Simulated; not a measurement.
# Si3N4: a point defect seen from the nuclei (As on an N site)

Wanted: the field gradients around As on an N site in Si3N4, cell charge 0, before and after the neighbours move. The cell is a supercell built from a COD entry (perhaps calculated rather than measured). Planned: a single point, then a relaxation.

Program: an electronic-structure code. Level of theory: DFT, PBE, plane-wave PAW, default files, scalar-relativistic. These are calculated values, not measurements.

### Step 1. Starting point

The structure is hexagonal, space group P-6 (No. 174). The conventional cell has a = 7.604 Å, b = 7.604 Å, c = 8.719 Å, α = 90.00°, β = 90.00°, γ = 120.00°. Si (site symmetry m) has 1 As at 1.73 Å and 3 N at 1.74 Å as nearest neighbours. Around Si (site symmetry 1) lie 4 N at 1.73 to 1.74 Å. Si (site symmetry m) is surrounded by 4 N at 1.73 to 1.74 Å. N (site symmetry m) is surrounded by 3 Si at 1.74 Å. Around N (site symmetry 1) lie 3 Si at 1.74 Å. Only part of the 12 independent sites is listed.

Structure file:

```cif
data_structure
_symmetry_space_group_name_H-M 'P 1'
_symmetry_Int_Tables_number 1
_cell_length_a 7.6044
_cell_length_b 7.6044
_cell_length_c 8.7189
_cell_angle_alpha 90.000
_cell_angle_beta 90.000
_cell_angle_gamma 120.000
_cell_volume 436.64
loop_
_atom_site_label
_atom_site_type_symbol
_atom_site_fract_x
_atom_site_fract_y
_atom_site_fract_z
_atom_site_occupancy
Si1 Si 0.76848 0.17456 0.08333 1
Si2 Si 0.76848 0.17456 0.41667 1
Si3 Si 0.76848 0.17456 0.75000 1
Si4 Si 0.59392 0.76848 0.25000 1
Si5 Si 0.59392 0.76848 0.58333 1
Si6 Si 0.59392 0.76848 0.91667 1
Si7 Si 0.82544 0.59392 0.08333 1
Si8 Si 0.82544 0.59392 0.41667 1
Si9 Si 0.82544 0.59392 0.75000 1
Si10 Si 0.23152 0.82544 0.25000 1
Si11 Si 0.23152 0.82544 0.58333 1
Si12 Si 0.23152 0.82544 0.91667 1
Si13 Si 0.40608 0.23152 0.08333 1
Si14 Si 0.40608 0.23152 0.41667 1
Si15 Si 0.40608 0.23152 0.75000 1
Si16 Si 0.17456 0.40608 0.25000 1
Si17 Si 0.17456 0.40608 0.58333 1
Si18 Si 0.17456 0.40608 0.91667 1
N1 N 0.03050 0.33024 0.08333 1
N2 N 0.03050 0.33024 0.41667 1
N3 N 0.03050 0.33024 0.75000 1
N4 N 0.70026 0.03050 0.25000 1
N5 N 0.70026 0.03050 0.58333 1
N6 N 0.70026 0.03050 0.91667 1
N7 N 0.66976 0.70026 0.08333 1
N8 N 0.66976 0.70026 0.41667 1
N9 N 0.66976 0.70026 0.75000 1
N10 N 0.96950 0.66976 0.25000 1
N11 N 0.96950 0.66976 0.58333 1
N12 N 0.96950 0.66976 0.91667 1
N13 N 0.29974 0.96950 0.08333 1
N14 N 0.29974 0.96950 0.41667 1
N15 N 0.29974 0.96950 0.75000 1
N16 N 0.33024 0.29974 0.25000 1
N17 N 0.33024 0.29974 0.58333 1
N18 N 0.33024 0.29974 0.91667 1
As1 As 0.66667 0.33333 0.08333 1
N19 N 0.66667 0.33333 0.41667 1
N20 N 0.66667 0.33333 0.75000 1
N21 N 0.33333 0.66667 0.25000 1
N22 N 0.33333 0.66667 0.58333 1
N23 N 0.33333 0.66667 0.91667 1
```

Atom 37 of the input is the impurity.

### Step 2. Gradients at the starting positions

The input, input.yaml:

```yaml
crystal:
  lattice:
    - [7.6044, 0.0, 0.0]
    - [-3.8022, 6.5856035805, 0.0]
    - [0.0, 0.0, 8.7189]
  atoms:
    - { symbol: Si, position: [0.768477, 0.174557, 0.0833333333] }
    - { symbol: Si, position: [0.768477, 0.174557, 0.4166666667] }
    - { symbol: Si, position: [0.768477, 0.174557, 0.75] }
    - { symbol: Si, position: [0.59392, 0.768477, 0.25] }
    - { symbol: Si, position: [0.59392, 0.768477, 0.5833333333] }
    - { symbol: Si, position: [0.59392, 0.768477, 0.9166666667] }
    - { symbol: Si, position: [0.825443, 0.59392, 0.0833333333] }
    - { symbol: Si, position: [0.825443, 0.59392, 0.4166666667] }
    - { symbol: Si, position: [0.825443, 0.59392, 0.75] }
    - { symbol: Si, position: [0.231523, 0.825443, 0.25] }
    - { symbol: Si, position: [0.231523, 0.825443, 0.5833333333] }
    - { symbol: Si, position: [0.231523, 0.825443, 0.9166666667] }
    - { symbol: Si, position: [0.40608, 0.231523, 0.0833333333] }
    - { symbol: Si, position: [0.40608, 0.231523, 0.4166666667] }
    - { symbol: Si, position: [0.40608, 0.231523, 0.75] }
    - { symbol: Si, position: [0.174557, 0.40608, 0.25] }
    - { symbol: Si, position: [0.174557, 0.40608, 0.5833333333] }
    - { symbol: Si, position: [0.174557, 0.40608, 0.9166666667] }
    - { symbol: "N", position: [0.0305, 0.33024, 0.0833333333] }
    - { symbol: "N", position: [0.0305, 0.33024, 0.4166666667] }
    - { symbol: "N", position: [0.0305, 0.33024, 0.75] }
    - { symbol: "N", position: [0.70026, 0.0305, 0.25] }
    - { symbol: "N", position: [0.70026, 0.0305, 0.5833333333] }
    - { symbol: "N", position: [0.70026, 0.0305, 0.9166666667] }
    - { symbol: "N", position: [0.66976, 0.70026, 0.0833333333] }
    - { symbol: "N", position: [0.66976, 0.70026, 0.4166666667] }
    - { symbol: "N", position: [0.66976, 0.70026, 0.75] }
    - { symbol: "N", position: [0.9695, 0.66976, 0.25] }
    - { symbol: "N", position: [0.9695, 0.66976, 0.5833333333] }
    - { symbol: "N", position: [0.9695, 0.66976, 0.9166666667] }
    - { symbol: "N", position: [0.29974, 0.9695, 0.0833333333] }
    - { symbol: "N", position: [0.29974, 0.9695, 0.4166666667] }
    - { symbol: "N", position: [0.29974, 0.9695, 0.75] }
    - { symbol: "N", position: [0.33024, 0.29974, 0.25] }
    - { symbol: "N", position: [0.33024, 0.29974, 0.5833333333] }
    - { symbol: "N", position: [0.33024, 0.29974, 0.9166666667] }
    - { symbol: As, position: [0.6666666667, 0.3333333333, 0.0833333333] }
    - { symbol: "N", position: [0.6666666667, 0.3333333333, 0.4166666667] }
    - { symbol: "N", position: [0.6666666667, 0.3333333333, 0.75] }
    - { symbol: "N", position: [0.3333333333, 0.6666666667, 0.25] }
    - { symbol: "N", position: [0.3333333333, 0.6666666667, 0.5833333333] }
    - { symbol: "N", position: [0.3333333333, 0.6666666667, 0.9166666667] }
kpoints:
  mp_grid: { grid: [3, 3, 2] }
scf:
  occupations: { method: fermi_dirac, width: 0.01 }
hamiltonian:
  xc: pbe
  pseudopotentials: { kind: paw }
output:
  forces: true
  stress: true
  populations: true
  efg:
    quadrupole_moments_barn: { "N": 0.02044, As: 0.311 }
    contact_densities: true
```

Started as:

```sh
> dft run input.yaml --threads 1 --pin off --max-ram 3072MiB --backend cpu --events-out ev --progress --plain --runs-dir out
```

Log:

```text
Warning: RAYON_NUM_THREADS=1 ignored (pool sized by the plan → 1); use --threads N
Engine: dft, aarch64-unknown-linux-gnu
Pseudopotentials: kind: paw
Pseudopotential: Si, paw, valence charge 4, recommended cutoff 420 eV (normal), Si.paw
Pseudopotential: N, paw, valence charge 5, recommended cutoff 420 eV (normal), N.paw
Pseudopotential: As, paw, valence charge 15, recommended cutoff 420 eV (normal), As.paw
Functional definition: PBE
  parameter kappa = 0.804
  parameter beta = 0.06672455060314922
  exchange = pbe_x(kappa = kappa, mu = beta*pi^2/3)
  correlation = pbe_c(beta = beta)
Crystal: 42 atoms, lattice volume = 436.639 Å³
Basis set: ecut = 420 eV, 8579 PW (Γ), exchange–correlation on 108×108×120 points (8 copies of the dense FFT grid, shifted against one another)
Bands: 143, of which v1, the nominal top of the filled ones, is band 101 counted from 1 (100 counted from 0)
Symmetry: 6 space group operations
Space group: P-6 (ITA 174), of the structure as read, at distance tolerance 7.6e-5 Å
k-points: 6 of 18 (time reversal used)
Non-local potential: Si, projectors of the file, l = 0: 2, l = 1: 2, l = 2: 2
Non-local potential: N, projectors of the file, l = 0: 2, l = 1: 2, l = 2: 1
Non-local potential: As, projectors of the file, l = 0: 2, l = 1: 2, l = 2: 3, l = 3: 1
PAW form: soft (Blöchl's): semilocal exchange-correlation on the pseudo side does not see the compensation charge
PAW one-centre angular grid: Si, 110 points (default); XC on 64 Gauss nodes
PAW one-centre angular grid: N, 110 points (default); XC on 64 Gauss nodes
PAW one-centre angular grid: As, 590 points (default); XC on 64 Gauss nodes
Initial density: superposition of atomic densities (neutral atoms: chi_scale 0, normalization atom), corrected by the library's trained network
Initial wavefunctions: pseudopotential atomic-orbital guess
Functional: x = pbe(κ = 0.804, μ = 0.2195149727645171), c = pbe(β = 0.06672455060314922)
SCF iter   1: F=—  HF=-25160.138411 eV  |F-HF|=—  |Δ(HF+E_count)|=         —  Δρ=4.79e-3  dr2=1.93e-1  ethr=1.77e-3  ⟨swp⟩=6.7  Hψ=4237  notcnv=0  defer=53
preconditioner: auto → Resta (q_TF=auto, 2.399 Å⁻¹)  ε∞=4.0  [insulator: Δε(μ)=3.720 eV  Ē_g=14.265 eV  σ=0.010 eV  W_gap=1.00  n_scr=108 (ndim 8)  ℏωp=24.6 eV  f_vac=0.036  D(μ)=0.00/eV (n_scr^D=0)  ε∞_Penn≈4.0]
SCF iter   2: F=—  HF=-25160.089651 eV  |F-HF|=—  |Δ(HF+E_count)|=   4.88e-2  Δρ=2.33e-3  dr2=3.94e-2  ethr=9.56e-5  ⟨swp⟩=3.0  Hψ=1493  notcnv=0  defer=217
SCF iter   3: F=—  HF=-25160.077014 eV  |F-HF|=—  |Δ(HF+E_count)|=   1.26e-2  Δρ=8.48e-4  dr2=3.87e-3  ethr=1.95e-5  ⟨swp⟩=3.3  Hψ=1318  notcnv=0  defer=217
SCF iter   4: F=—  HF=-25160.076067 eV  |F-HF|=—  |Δ(HF+E_count)|=   9.47e-4  Δρ=2.84e-4  dr2=2.32e-4  ethr=1.91e-6  ⟨swp⟩=2.8  Hψ=1301  notcnv=0  defer=217
SCF iter   5: F=—  HF=-25160.076152 eV  |F-HF|=—  |Δ(HF+E_count)|=   8.50e-5  Δρ=8.34e-5  dr2=2.82e-5  ethr=1.15e-7  ⟨swp⟩=2.0  Hψ=1257  notcnv=0  defer=217
SCF iter   6: F=—  HF=-25160.075816 eV  |F-HF|=—  |Δ(HF+E_count)|=   3.36e-4  Δρ=2.34e-5  dr2=3.79e-6  ethr=1.40e-8  ⟨swp⟩=2.0  Hψ=1464  notcnv=0  defer=217
SCF iter   7: F=—  HF=-25160.075820 eV  |F-HF|=—  |Δ(HF+E_count)|=   4.55e-6  Δρ=8.95e-6  dr2=5.98e-7  ethr=1.88e-9  ⟨swp⟩=2.0  Hψ=1247  notcnv=0  defer=217
SCF iter   8: F=—  HF=-25160.075821 eV  |F-HF|=—  |Δ(HF+E_count)|=   7.76e-7  Δρ=6.01e-6  dr2=1.63e-7  ethr=4.95e-11  ⟨swp⟩=15.8  Hψ=5529  notcnv=0
SCF iter   9: F=-25160.075821 eV  HF=-25160.075821 eV  |F-HF|=1.00e-8  |Δ(HF+E_count)|=   4.40e-8  Δρ=1.75e-6  dr2=1.49e-8  ethr=4.95e-11  ⟨swp⟩=5.2  Hψ=2940  notcnv=0
SCF 1 converged in 9 iterations: F = -25160.075821 eV  dr2 = 1.49e-8
SCF converged after 9 iterations
Free energy (F): -25160.075821 eV
Harris-Foulkes:  -25160.075821 eV  (|F-HF|=1.00e-8)
Internal energy: -25160.075821 eV  (E = F + TS)
E sigma→0 (E₀):  -25160.075821 eV
Fermi energy:    11.012620 eV
--- Per-component energies (eV) ---
[... 14 lines left out ...]
--- Forces (eV/Å), atoms counted from 1 ---
  atom   1  Si    16.96199410   -12.81285806     0.00000000
  atom   2  Si     0.11565808    -0.11169995     0.07351169
  atom   3  Si     0.11565808    -0.11169995    -0.07351169
  atom   4  Si    -0.01429084     0.02812942    -0.02788308
  atom   5  Si    -0.01815529    -0.03540673     0.00000000
  atom   6  Si    -0.01429084     0.02812942     0.02788308
  atom   7  Si     2.61526352    21.09594682     0.00000000
  atom   8  Si     0.03890595     0.15601281     0.07351169
  atom   9  Si     0.03890595     0.15601281    -0.07351169
  atom  10  Si    -0.01721537    -0.02644094    -0.02788308
  atom  11  Si     0.03974077     0.00198042     0.00000000
  atom  12  Si    -0.01721537    -0.02644094     0.02788308
  atom  13  Si   -19.57725762    -8.28308876     0.00000000
  atom  14  Si    -0.15456403    -0.04431287     0.07351169
  atom  15  Si    -0.15456403    -0.04431287    -0.07351169
  atom  16  Si     0.03150621    -0.00168848    -0.02788308
  atom  17  Si    -0.02158548     0.03342631     0.00000000
  atom  18  Si     0.03150621    -0.00168848     0.02788308
  atom  19  N      0.62255783     0.01801434     0.00000000
  atom  20  N     -0.08517837    -0.04897525     0.03274520
  atom  21  N     -0.08517837    -0.04897525    -0.03274520
  atom  22  N      0.29463946    -0.52775274     0.30624244
  atom  23  N      0.00753011    -0.00511461     0.00000000
  atom  24  N      0.29463946    -0.52775274    -0.30624244
  atom  25  N     -0.32687979     0.53014373     0.00000000
  atom  26  N      0.08500300    -0.04927901     0.03274520
  atom  27  N      0.08500300    -0.04927901    -0.03274520
  atom  28  N      0.30972755     0.51904163     0.30624244
  atom  29  N      0.00066432     0.00907857     0.00000000
  atom  30  N      0.30972755     0.51904163    -0.30624244
  atom  31  N     -0.29567804    -0.54815807     0.00000000
  atom  32  N      0.00017538     0.09825426     0.03274520
  atom  33  N      0.00017538     0.09825426    -0.03274520
  atom  34  N     -0.60436701     0.00871111     0.30624244
  atom  35  N     -0.00819444    -0.00396397     0.00000000
  atom  36  N     -0.60436701     0.00871111    -0.30624244
  atom  37  As    -0.00000000    -0.00000000     0.00000000
  atom  38  N      0.00000000    -0.00000000     0.23898934
  atom  39  N      0.00000000    -0.00000000    -0.23898934
  atom  40  N     -0.00000000     0.00000000     0.01494812
  atom  41  N     -0.00000000     0.00000000     0.00000000
  atom  42  N     -0.00000000     0.00000000    -0.01494812
  max |Σ_I F_I| component: 1.89e-15 eV/Å
--- Stress (GPa, compression-positive) ---
       28.877425       0.000001       0.000000
       -0.000001      28.877425       0.000000
        0.000000       0.000000       7.749491
  P = ⅓ Tr σ = 21.8348 GPa (218.348 kbar)
--- PAW observables at the nuclei: V_zz in 10²¹ V/m², potentials from the cell's mean, atoms counted from 1 ---
  atom   1  Si V_zz =    -6.556089   η = 0.2898   by run symmetry: allowed
            electrostatic potential = -1361.573127 V   contact ρ = 12807.400126 e/Å³
  atom   2  Si V_zz =    +0.934849   η = 0.3048   by run symmetry: allowed
            electrostatic potential = -1360.389767 V   contact ρ = 12804.233259 e/Å³
  atom   3  Si V_zz =    +0.934849   η = 0.3048   by run symmetry: allowed
            electrostatic potential = -1360.389767 V   contact ρ = 12804.233259 e/Å³
  atom   4  Si V_zz =    +0.963071   η = 0.3981   by run symmetry: allowed
            electrostatic potential = -1360.444844 V   contact ρ = 12804.260493 e/Å³
  atom   5  Si V_zz =    +0.984596   η = 0.3974   by run symmetry: allowed
            electrostatic potential = -1360.397094 V   contact ρ = 12804.216237 e/Å³
  atom   6  Si V_zz =    +0.963071   η = 0.3981   by run symmetry: allowed
            electrostatic potential = -1360.444844 V   contact ρ = 12804.260493 e/Å³
  atom   7  Si V_zz =    -6.556089   η = 0.2898   by run symmetry: allowed
            electrostatic potential = -1361.573127 V   contact ρ = 12807.400127 e/Å³
  atom   8  Si V_zz =    +0.934849   η = 0.3048   by run symmetry: allowed
            electrostatic potential = -1360.389767 V   contact ρ = 12804.233263 e/Å³
  atom   9  Si V_zz =    +0.934849   η = 0.3048   by run symmetry: allowed
            electrostatic potential = -1360.389767 V   contact ρ = 12804.233263 e/Å³
  atom  10  Si V_zz =    +0.963071   η = 0.3981   by run symmetry: allowed
            electrostatic potential = -1360.444844 V   contact ρ = 12804.260490 e/Å³
  atom  11  Si V_zz =    +0.984596   η = 0.3974   by run symmetry: allowed
            electrostatic potential = -1360.397094 V   contact ρ = 12804.216233 e/Å³
  atom  12  Si V_zz =    +0.963071   η = 0.3981   by run symmetry: allowed
            electrostatic potential = -1360.444844 V   contact ρ = 12804.260490 e/Å³
  atom  13  Si V_zz =    -6.556089   η = 0.2898   by run symmetry: allowed
            electrostatic potential = -1361.573127 V   contact ρ = 12807.400130 e/Å³
  atom  14  Si V_zz =    +0.934849   η = 0.3048   by run symmetry: allowed
            electrostatic potential = -1360.389767 V   contact ρ = 12804.233263 e/Å³
  atom  15  Si V_zz =    +0.934849   η = 0.3048   by run symmetry: allowed
            electrostatic potential = -1360.389767 V   contact ρ = 12804.233263 e/Å³
  atom  16  Si V_zz =    +0.963071   η = 0.3981   by run symmetry: allowed
            electrostatic potential = -1360.444844 V   contact ρ = 12804.260494 e/Å³
  atom  17  Si V_zz =    +0.984596   η = 0.3974   by run symmetry: allowed
            electrostatic potential = -1360.397094 V   contact ρ = 12804.216237 e/Å³
  atom  18  Si V_zz =    +0.963071   η = 0.3981   by run symmetry: allowed
            electrostatic potential = -1360.444844 V   contact ρ = 12804.260494 e/Å³
  atom  19  N  V_zz =    -4.762382   η = 0.1454   by run symmetry: allowed   C_q = -2.3537 MHz
            electrostatic potential = -516.627063 V   contact ρ = 1411.912900 e/Å³
  atom  20  N  V_zz =    -4.910272   η = 0.0683   by run symmetry: allowed   C_q = -2.4268 MHz
            electrostatic potential = -516.547275 V   contact ρ = 1411.733479 e/Å³
  atom  21  N  V_zz =    -4.910272   η = 0.0683   by run symmetry: allowed   C_q = -2.4268 MHz
            electrostatic potential = -516.547275 V   contact ρ = 1411.733479 e/Å³
  atom  22  N  V_zz =    -4.687831   η = 0.1356   by run symmetry: allowed   C_q = -2.3169 MHz
            electrostatic potential = -516.626803 V   contact ρ = 1411.906273 e/Å³
  atom  23  N  V_zz =    -4.936619   η = 0.0649   by run symmetry: allowed   C_q = -2.4399 MHz
            electrostatic potential = -516.530411 V   contact ρ = 1411.722740 e/Å³
  atom  24  N  V_zz =    -4.687831   η = 0.1356   by run symmetry: allowed   C_q = -2.3169 MHz
            electrostatic potential = -516.626803 V   contact ρ = 1411.906273 e/Å³
  atom  25  N  V_zz =    -4.762382   η = 0.1454   by run symmetry: allowed   C_q = -2.3537 MHz
            electrostatic potential = -516.627063 V   contact ρ = 1411.912900 e/Å³
  atom  26  N  V_zz =    -4.910272   η = 0.0683   by run symmetry: allowed   C_q = -2.4268 MHz
            electrostatic potential = -516.547275 V   contact ρ = 1411.733479 e/Å³
  atom  27  N  V_zz =    -4.910272   η = 0.0683   by run symmetry: allowed   C_q = -2.4268 MHz
            electrostatic potential = -516.547275 V   contact ρ = 1411.733479 e/Å³
  atom  28  N  V_zz =    -4.687831   η = 0.1356   by run symmetry: allowed   C_q = -2.3169 MHz
            electrostatic potential = -516.626803 V   contact ρ = 1411.906273 e/Å³
  atom  29  N  V_zz =    -4.936619   η = 0.0649   by run symmetry: allowed   C_q = -2.4399 MHz
            electrostatic potential = -516.530411 V   contact ρ = 1411.722740 e/Å³
  atom  30  N  V_zz =    -4.687831   η = 0.1356   by run symmetry: allowed   C_q = -2.3169 MHz
            electrostatic potential = -516.626803 V   contact ρ = 1411.906273 e/Å³
  atom  31  N  V_zz =    -4.762382   η = 0.1454   by run symmetry: allowed   C_q = -2.3537 MHz
            electrostatic potential = -516.627063 V   contact ρ = 1411.912900 e/Å³
  atom  32  N  V_zz =    -4.910272   η = 0.0683   by run symmetry: allowed   C_q = -2.4268 MHz
            electrostatic potential = -516.547275 V   contact ρ = 1411.733479 e/Å³
  atom  33  N  V_zz =    -4.910272   η = 0.0683   by run symmetry: allowed   C_q = -2.4268 MHz
            electrostatic potential = -516.547275 V   contact ρ = 1411.733479 e/Å³
  atom  34  N  V_zz =    -4.687831   η = 0.1356   by run symmetry: allowed   C_q = -2.3169 MHz
            electrostatic potential = -516.626803 V   contact ρ = 1411.906273 e/Å³
  atom  35  N  V_zz =    -4.936619   η = 0.0649   by run symmetry: allowed   C_q = -2.4399 MHz
            electrostatic potential = -516.530411 V   contact ρ = 1411.722740 e/Å³
  atom  36  N  V_zz =    -4.687831   η = 0.1356   by run symmetry: allowed   C_q = -2.3169 MHz
            electrostatic potential = -516.626803 V   contact ρ = 1411.906273 e/Å³
  atom  37  As V_zz =    +6.770795   η = 0.0000   by run symmetry: allowed   C_q = +50.9160 MHz
            electrostatic potential = -4516.809085 V   contact ρ = 235494.897930 e/Å³
  atom  38  N  V_zz =    -4.969398   η = 0.0000   by run symmetry: allowed   C_q = -2.4561 MHz
            electrostatic potential = -516.910436 V   contact ρ = 1411.825699 e/Å³
  atom  39  N  V_zz =    -4.969398   η = 0.0000   by run symmetry: allowed   C_q = -2.4561 MHz
            electrostatic potential = -516.910436 V   contact ρ = 1411.825699 e/Å³
  atom  40  N  V_zz =    -4.926830   η = 0.0000   by run symmetry: allowed   C_q = -2.4350 MHz
            electrostatic potential = -516.965841 V   contact ρ = 1411.775818 e/Å³
  atom  41  N  V_zz =    -4.919336   η = 0.0000   by run symmetry: allowed   C_q = -2.4313 MHz
            electrostatic potential = -516.953919 V   contact ρ = 1411.782344 e/Å³
  atom  42  N  V_zz =    -4.926830   η = 0.0000   by run symmetry: allowed   C_q = -2.4350 MHz
            electrostatic potential = -516.965841 V   contact ρ = 1411.775818 e/Å³
--- Band table (eV; the first three rows and the last of 6) ---
[... 4 lines left out ...]
--- Löwdin populations: 42 sites ---
  site symbol       q [e]
[... 42 lines left out ...]
  spilling = 0.013900 (of n_electrons = 202.000000)
```

Run time: 80 s. Hardware: 1 thread of Arm Neoverse V2, shared host; peak memory 0.86 GiB.

The run ends with gap on the mesh 3.79 eV, largest force 21.257 eV/Å, pressure 21.8 GPa.

Like atoms gathered into sites: 11 of 12, those nearest the defect, the farthest of each element and the two largest gradients.

```
site              atoms  distance from the defect (Å)  V_zz (10²¹ V/m²)     η    C_Q (MHz)
  As                 37                          0.00              6.77  0.00  50.9 (⁷⁵As)
 Si1           1, 7, 13                          1.73             -6.56  0.29            –
 N19         19, 25, 31                          2.78             -4.76  0.15  -2.35 (¹⁴N)
 N22  22, 24, 28, 30, …                          2.84             -4.69  0.14  -2.32 (¹⁴N)
 N38             38, 39                          2.91             -4.97  0.00  -2.46 (¹⁴N)
 Si2      2, 3, 8, 9, …                          3.38              0.93  0.30            –
 Si4    4, 6, 10, 12, …                          3.90              0.96  0.40            –
 N20  20, 21, 26, 27, …                          4.02             -4.91  0.07  -2.43 (¹⁴N)
 N40             40, 42                          4.62             -4.93  0.00  -2.44 (¹⁴N)
 Si5          5, 11, 17                          5.66              0.98  0.40            –
 N41                 41                          6.19             -4.92  0.00  -2.43 (¹⁴N)
```

V_zz is the principal component of the electric field gradient with the largest magnitude, η = (V_xx − V_yy)/V_zz and C_Q = eQV_zz/h. Quadrupole moments are those of Pyykkö's year-2017 table. A dash under C_Q marks elements without a common quadrupolar isotope.

Direction of the V_zz axis (Cartesian unit vector):

```
site  atom      x      y      z
 Si1     1   0.81  -0.59   0.00
 Si2     2   0.55   0.84  -0.03
 Si4     4  -0.49   0.87  -0.03
 Si5     5  -0.44   0.90   0.00
 N19    19  -0.54   0.84   0.00
 N20    20  -0.53   0.85   0.00
 N22    22   1.00   0.01   0.01
 N23    23   1.00   0.03   0.00
  As    37   0.00   0.00   1.00
 N38    38   0.00   0.00   1.00
```

(Continued in part 2 of 2.)
